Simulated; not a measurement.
Al2O3: a vibration from a frozen displacement

The calculation used an electronic-structure code, DFT r2SCAN, scalar-relativistic, plane waves, PAW. Cutoff 500 eV, Γ-centred 6×4×8 k-points, Gaussian smearing of 0.05 eV. No spin polarisation. Energies are free energies at this smearing, counted from the undisturbed cell; pressure is positive in compression.

Reference structure (relaxed at this level; this form isn't the usual structure):

```
Al O
1.0
     4.62895    0.00000    0.00000
     0.00000    9.60880    0.00000
     0.00000    0.00000    2.99543
Al O
4 6
Direct
  0.41496 0.33080 0.50000
  0.58504 0.66920 0.50000
  0.91496 0.16920 0.00000
  0.08504 0.83080 0.00000
  0.73265 0.22260 0.50000
  0.00000 0.00000 0.00000
  0.76735 0.72260 0.00000
  0.23265 0.27740 0.00000
  0.26735 0.77740 0.50000
  0.50000 0.50000 0.50000
```

Atom 6 (O) is moved by x along the Cartesian unit vector (1.000, 0.000, 0.000); the cell and all other atoms stay fixed. The cell's volume is 133.23 Å³; the moved atoms weigh 15.999 u together and the others 187.921 u. Some rows repeat others by symmetry and weren't run.

| x (Å) | ΔE (meV/cell) | total force on the moved atoms along the move (eV/Å) | pressure (GPa) |
| --- | --- | --- | --- |
| -0.2000 | 118.45 | 1.1709 | -0.1661 |
| -0.1800 | 96.16 | 1.0584 | -0.1340 |
| -0.1600 | 76.13 | 0.9444 | -0.1051 |
| -0.1400 | 58.39 | 0.8293 | -0.0796 |
| -0.1200 | 42.96 | 0.7130 | -0.0575 |
| -0.1000 | 29.87 | 0.5957 | -0.0387 |
| -0.0800 | 19.14 | 0.4776 | -0.0233 |
| -0.0600 | 10.78 | 0.3588 | -0.0113 |
| -0.0400 | 4.79 | 0.2395 | -0.0028 |
| 0.0000 | 0.00 | 0.0000 | 0.0041 |
| 0.0400 | 4.79 | -0.2395 | -0.0028 |
| 0.0600 | 10.78 | -0.3588 | -0.0113 |
| 0.0800 | 19.14 | -0.4776 | -0.0233 |
| 0.1000 | 29.87 | -0.5957 | -0.0387 |
| 0.1200 | 42.96 | -0.7130 | -0.0575 |
| 0.1400 | 58.39 | -0.8293 | -0.0796 |
| 0.1600 | 76.13 | -0.9444 | -0.1051 |
| 0.1800 | 96.16 | -1.0584 | -0.1340 |
| 0.2000 | 118.45 | -1.1709 | -0.1661 |

Q: What frequency belongs to this motion?

A: The force constant is k = −dF/dx = 5.987 eV/Å², from the parabola through x = -0.0400, 0 and 0.0400. In every cell the moved atoms swing against the rest, so the mass is μ = m₁m₂/(m₁ + m₂) = 14.744 u, and ν̃ = 521.5 cm⁻¹ × √(|k|/μ) = 332 cm⁻¹. The pattern needn't be a normal mode: ν̃² is then a weighted mean of the squared nonzero frequencies at the zone centre of this cell, taken without macroscopic field, so it lies between the lowest and the highest of them.

Q: How far does the harmonic law reach?

A: At x = -0.200 Å, kx²/2 = 119.75 meV against the computed 118.45 meV (-1.1 %): the well is still close to harmonic there.

Q: The pressure changes with x². What does that say about the frequency under compression?

A: With E = k(V)x²/2, k ∝ V^(−2γ) and x scaling with the cell as V^(1/3), P − P0 = −∂E/∂V = (2γ − 2/3) ΔE/V. At x = 0.0600 Å, V(P − P0) = 133.23 × -0.01542 / 160.2 eV = -12.82 meV and ΔE = 10.78 meV, so γ = 1/3 + V(P − P0)/(2ΔE) = -0.26. This is the Grüneisen parameter of the motion under uniform scaling of the cell: shrinking the cell evenly by 1 % in volume lowers the frequency by about 0.26 %.

Cost: 10 of the runs behind this (r2SCAN single point; inputs of 10 atoms) needed 21 to 45 s of wall time each (median 33 s), on 2 threads of Arm Neoverse V2 or Intel Xeon Platinum 8259CL (Skylake/Cascade Lake). Launch command: `dft run input.yaml --threads 2 --pin off --max-ram 5120MiB --backend cpu --events-out ev --progress --plain --runs-dir out`. The hosts were shared, so the times are rough. The program was a development build.
